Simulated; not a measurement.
LiO:

```
O Li
1.0
     2.53812    0.00000    0.00000
     0.00000    2.53812    0.00000
     0.00000    0.00000    2.53812
O Li
1 1
Direct
  0.00000 0.00000 0.00000
  0.50000 0.50000 0.50000
```

The cell comes from a database or a generator and needn't be the stable form of this composition.

Program: an electronic-structure code. Alike in all runs: task single point; level HSE(alpha, omega); potentials or basis all-electron PAW datasets made for the crystal; no spin polarisation; cell as given; k mesh 5 × 5 × 5; cutoff (eV) 340; smearing fermi-dirac 0.05 eV; the mesh is coarse, so values aren't converged.

**Question.** Order these runs on this cell by their pressure, lowest first.
A. share of exact exchange 0.15
B. share of exact exchange 0.5
C. share of exact exchange 0.3
D. share of exact exchange 0.4
E. share of exact exchange 0.05

**Answer.** B (-14.6 GPa), D (-12.9 GPa), C (-11.1 GPa), A (-8.5 GPa), E (-6.7 GPa).

Caveats: all runs use coarse meshes; the k mesh is thin for a metal, which can move the energy by tens of meV per atom; an odd number of electrons without spin polarisation forces a metal; a magnetic or distorted state may lie lower.

Run times: 5 timed runs behind this (HSE(alpha single point; inputs of 2 atoms) took 12 to 15 s of wall time each (median 14 s), on one thread of Arm Neoverse V1. Launch command: `dft run input.yaml --threads 1 --pin off --max-ram 3072MiB --backend cpu --events-out ev --progress --plain --runs-dir out`. The hosts were shared, and the program was a development build.
